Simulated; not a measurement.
Level of theory: DFT PBE, scalar-relativistic, plane waves, PAW. All cells share a 420 eV cutoff and Γ-centred k meshes spaced about 0.3 Å⁻¹ or finer (0.25 for metals, 2π included). No spin polarisation. Cell and atoms relax within the symmetry of the start, first on a coarse mesh.

One candidate of a structure search for KMgF3 was a random cell (P-1), with a guessed size:

```xyz
5
Lattice="4.1805 0.0000 0.0000 0.9252 4.7138 0.0000 1.7015 1.8779 4.8407" Properties=species:S:1:pos:R:3 pbc="T T T"
K     2.9410    0.9389    2.4203
Mg    2.5529    2.3569    0.0000
F     0.7873    1.7663    1.1749
F     6.0199    4.8254    3.6658
F     1.3134    3.2958    2.4203
```

Task: Where does the relaxation end?

Result: It goes from P-1 at 19.1 Å³/atom to P2/m at 13.8 Å³/atom. Conventional cell: a = 3.109 Å, b = 3.924 Å, c = 5.687 Å, β = 96.2°. K is surrounded by 6 F at 2.75–2.84 Å, 4 F at 3.07 Å, 2 K at 3.11 Å and 4 Mg at 3.45 Å; around Mg lie 6 F at 1.96–2.08 Å, 2 Mg at 3.11 Å and 4 K at 3.45 Å; around F on a site of symmetry m lie 2 Mg at 2.06–2.08 Å, 8 F at 2.73–3.11 Å, 2 K at 2.75 Å and 2 K at 3.07 Å; F on a site of symmetry 2/m has 2 Mg at 1.96 Å, 2 K at 2.84 Å and 8 F at 2.85–2.86 Å.

```yaml
crystal:
  lattice:
    - [3.10889, 0.00000, 0.00000]
    - [0.00000, 3.92382, 0.00000]
    - [-0.61557, 0.00000, 5.65400]
  atoms:
    - { symbol: K, position: [0.00000, 0.50000, 0.00000] }
    - { symbol: Mg, position: [0.00000, 0.00000, 0.50000] }
    - { symbol: F, position: [0.45495, 0.00000, 0.25847] }
    - { symbol: F, position: [0.54505, 0.00000, 0.74153] }
    - { symbol: F, position: [0.00000, 0.50000, 0.50000] }
```

Task: How far does this end lie above the lowest KMgF3 cell of the search, and what is that cell?

Result: It lies 97 meV/atom above the lowest cell, into which a cell as deposited in COD also relaxes. That cell is of the cubic perovskite type. Space group Pm-3m (No. 221), cubic, a = 4.055 Å. Around K lie 12 F at 2.87 Å and 8 Mg at 3.51 Å; Mg is surrounded by 6 F at 2.03 Å and 8 K at 3.51 Å; F is surrounded by 2 Mg at 2.03 Å, 4 K at 2.87 Å and 8 F at 2.87 Å. Counting F atoms around K and Mg (those within 1.25 times the shortest such distance or 1.15 times the sum of covalent radii, 1.27 where that leaves under three), the guess's end has K 10, Mg 6 and the lowest cell has K 12, Mg 6. The lowest cell has 13.3 Å³/atom and a gap of 6.96 eV on its mesh, against a gap of 6.37 eV for the guess's end.

Kohn–Sham gaps at this level usually fall short of measured ones. The guess's end is held by its symmetry and can be a saddle point. Forms with larger cells weren't tried and may lie lower. Some candidate types were left out of the draw beforehand, so a known form may be missing.

Time and hardware: 4 of the runs behind this (inputs of 5 atoms; 1 unconverged or failed) lasted 13 s to 2 min of wall time each, on one thread of Arm Neoverse N1. Launch command: `dft run input.yaml --threads 1 --pin off --max-ram 2560MiB --backend cpu --events-out ev --progress --plain --runs-dir out`. The hosts were shared, so the times are rough. The program was a development build.
